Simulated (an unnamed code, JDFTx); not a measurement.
**Equation of state of VRu under PBEsol**

```xyz
2
Lattice="2.9900 0.0000 0.0000 0.0000 2.9900 0.0000 0.0000 0.0000 2.9900" Properties=species:S:1:pos:R:3 pbc="T T T"
Ru    0.0000    0.0000    0.0000
V     1.4950    1.4950    1.4950
```

The cell was scaled at fixed shape and fractions and run with JDFTx, PseudoDojo-SR-PBEsol-0.4.1-standard with smoothed tails, cutoff 1143 eV; PBEsol, k mesh 9 × 9 × 9 on the cell of 2 atoms, fermi-dirac occupations of 0.05 eV, collinear spin, ferromagnetic start, no spin-orbit coupling. Energies are those that the program minimises, any entropy of the smearing included. For a metal such a mesh isn't converged to the digits shown. The magnetic state is the one that the start led to, which needn't be the lowest.

| V (Å³/atom) | energy over the lowest row (meV/atom) |
| --- | --- |
| 12.5635 | 23.51 |
| 12.8308 | ? |
| 13.0981 | 0.00 |
| 13.3654 | 2.48 |
| 13.6328 | 13.09 |
| 13.9001 | 31.07 |
| 14.1674 | 55.68 |

Problem. Fit the third-order Birch-Murnaghan form, give V0, B0 and B′, and predict the energy left open.

Solution. With y = (V0/V)^(2/3), E = E0 + (9 V0 B0/16) [(y - 1)³ B′ + (y - 1)² (6 - 4y)]. Least squares through the rows shown give V0 = 13.1560 Å³/atom, E0 = -0.20 meV, B0 = 262.4 GPa (1 eV/Å³ = 160.218 GPa) and B′ = 4.29, with a largest miss of 0.03 meV. At V = 12.8308 the form with these constants gives 6.68 meV; the run gave 6.64 meV an atom. Other set-ups at this level, from all their volumes (Å³/atom, GPa): unnamed code, all-electron LAPW, scalar-relativistic: V0 13.119, B0 267.1.

Time and hardware: one of the runs behind this, the PBEsol equation of state (2 atoms in its input), took 3.6 min on 2 threads of Arm Neoverse V1. The host was shared, and the unnamed code was a development build.
